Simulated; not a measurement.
# LDA, PBE, PBEsol and r²SCAN on Ba

```
CELL_PARAMETERS angstrom
0.00000 3.23267 3.23267
3.23267 0.00000 3.23267
3.23267 3.23267 0.00000
ATOMIC_POSITIONS crystal
Ba 0.00000 0.00000 0.00000
```

Structure from Materials Project entry mp-10679 (possibly hypothetical), not relaxed further.

Spin–orbit coupling is left out, though it moves levels of the heavy atoms by tenths of an eV or more.

One fixed cell is solved with several functionals by full-potential LAPW, scalar-relativistically. A positive pressure means that the functional wants a larger cell.

Numerical set-up: a Γ-centred 9×9×9 k mesh, Fermi–Dirac smearing of 0.05 eV, basis error target 0.25 meV/atom, no spin polarisation.

```json
{"setting": "r²SCAN", "P (GPa)": "-0.09", "lowest level at Γ above −25 eV, from the valence-band top or, without a gap, the Fermi level (eV)": "-14.71"}
{"setting": "LDA", "P (GPa)": "?", "lowest level at Γ above −25 eV, from the valence-band top or, without a gap, the Fermi level (eV)": "-14.01"}
{"setting": "PBEsol", "P (GPa)": "-1.04", "lowest level at Γ above −25 eV, from the valence-band top or, without a gap, the Fermi level (eV)": "-14.00"}
{"setting": "PBE", "P (GPa)": "?", "lowest level at Γ above −25 eV, from the valence-band top or, without a gap, the Fermi level (eV)": "-14.04"}
```

Fill in "P (GPa)" for the row "LDA".

-1.61.

What belongs in the row "PBE", column "P (GPa)"?

-0.43.

Time and hardware: 4 timed runs behind this needed 2.9 to 9.1 s of wall time each, on one thread (processor not recorded). Launch command of the longest: `dft run input.yaml --threads 1 --pin off --max-ram 2048MiB --backend cpu --events-out ev --progress --plain --runs-dir out`. The program was a development build.
